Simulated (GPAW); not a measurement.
Crystal: Te.

```
Te
1.0
     2.30590    1.33131    1.69095
    -2.30590    1.33131    1.69095
     0.00000   -2.66263    1.69095
Te
1
Cartesian
  0.0000 0.0000 2.5364
```

This isn't the form of Te at room conditions, which is trigonal, of chains.

```yaml
Program: GPAW 26.7.0
Task: relaxation of cell and atoms
Functional: RPBE
Potentials_or_basis: the program's PAW data sets (release 1.2.1) made for this functional
Cutoff: 600 eV
Basis: pw
k_mesh: 9 × 9 × 9
Occupations: fermi-dirac, width 0.05 eV
Spin: no spin polarisation
```

At the start: pressure 3.5 GPa; volume 31.15 Å³/atom.

Question: Where does the relaxation end?

Answer: Over 9 steps the energy falls by 27.0 meV/atom and the volume is 33.54 Å³/atom (+7.7 %); space group R-3m (No. 166, to 0.05 Å).

Step by step:
| step | energy change (eV) | largest force (eV/Å) | pressure (GPa) | volume (Å³) |
| --- | --- | --- | --- | --- |
| 1 | 0.0000 | 0.0000 | 3.53 | 31.15 |
| 2 | -0.0156 | 0.0000 | 1.84 | 32.08 |
| 3 | -0.0227 | 0.0000 | 0.13 | 33.21 |
| 4 | -0.0232 | 0.0000 | -0.05 | 33.36 |
| 5 | -0.0246 | 0.0000 | -0.41 | 33.69 |
| 6 | -0.0258 | 0.0000 | -0.59 | 33.90 |
| 7 | -0.0267 | 0.0000 | -0.45 | 33.85 |
| 8 | -0.0270 | 0.0000 | -0.11 | 33.62 |
| 9 | -0.0270 | 0.0000 | 0.00 | 33.54 |

Final structure:
```yaml
crystal:
  lattice:
    - [2.30203, 1.32908, 1.82727]
    - [-2.30203, 1.32908, 1.82727]
    - [0.00000, -2.65816, 1.82727]
  atoms:
    - { symbol: Te, position: [0.50000, 0.50000, 0.50000] }
```

Caveat: the real-space grid changes only in steps as the cell moves.

Timing: the RPBE cell relaxation behind this needed 74 s on one thread of Arm Neoverse V2. The host was shared with other jobs, which can slow a run.
